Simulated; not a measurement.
ZrZnN2: moving Zn off its site

ZrZnN2, P3m1, a = 3.281 Å, c = 5.282 Å (as given, not relaxed at this level: -8.6 GPa, forces to 0.14 eV/Å). The structure is a Materials Project entry; whether it is the stable form wasn't checked. The program: LDA, PAW, 420 eV, Γ-centred 9×9×6 mesh on 4 atoms, Gaussian smearing 0.05 eV; no spin polarisation.

```xyz
4
Lattice="3.2813 0.0000 0.0000 -1.6406 2.8417 0.0000 0.0000 0.0000 5.2823" Properties=species:S:1:pos:R:3 pbc="T T T"
Zr    3.2813    0.0000    0.0113
Zn    1.6406    0.9472    2.3772
N     0.0000    1.8944    1.3760
N     1.6406    0.9472    4.3173
```

Atom 2 (Zn) moves by x along the unit vector (0.000, -0.884, -0.467), with its periodic images; all else is held. y is the free energy of the cell over the start, F the force along the path summed over the moved atoms.

```tsv
x (Å)	y (meV)	F (eV/Å)
-0.5000	?	?
-0.3750	242.6	1.12
-0.2500	119.7	0.84
-0.1250	34.9	0.50
0.0000	0.0	0.03
0.1250	40.1	-0.73
0.2500	204.4	-2.02
0.3750	584.4	-4.27
0.4375	902.4	-5.98
0.5000	1343.6	-8.24
```

Problem. Fit y = c1 x + c2 x² + c3 x³ to the energies of the other rows, give the force constant, and predict energy and force of the missing row.

Solution. Least squares on the rows shown. y = −243.66 x + 2968.3 x² + 5518.4 x³. The force constant is 2 c2 = 5.94 eV/Å², for the cell as given, at -8.6 GPa (for all images moving together, not for a lone atom). The force −dy/dx at the missing row is -0.93 eV/Å (computed 1.37). With a term in x⁴ added, the coefficient of x² becomes 2114, 29 % less, which shows how far this figure hangs on the form. At x = -0.5000 the fit asked for gives 174.1 meV. The run gave 398.4 meV, so the fit is 224.3 meV too low, 17 % of the span of the series, against an rms of 27.6 meV on the fitted rows. The row lies outside the fitted range. With a term in x⁴ added, a fit to the same known rows predicts 472.8 meV, so most of the miss is curvature that the known rows already hold.

Time and hardware: 10 of the runs behind this (LDA single point; inputs of 4 atoms) needed 2.1 to 4.6 s of wall time each (median 4.5 s), on one thread (processor not recorded). The program was a development build.
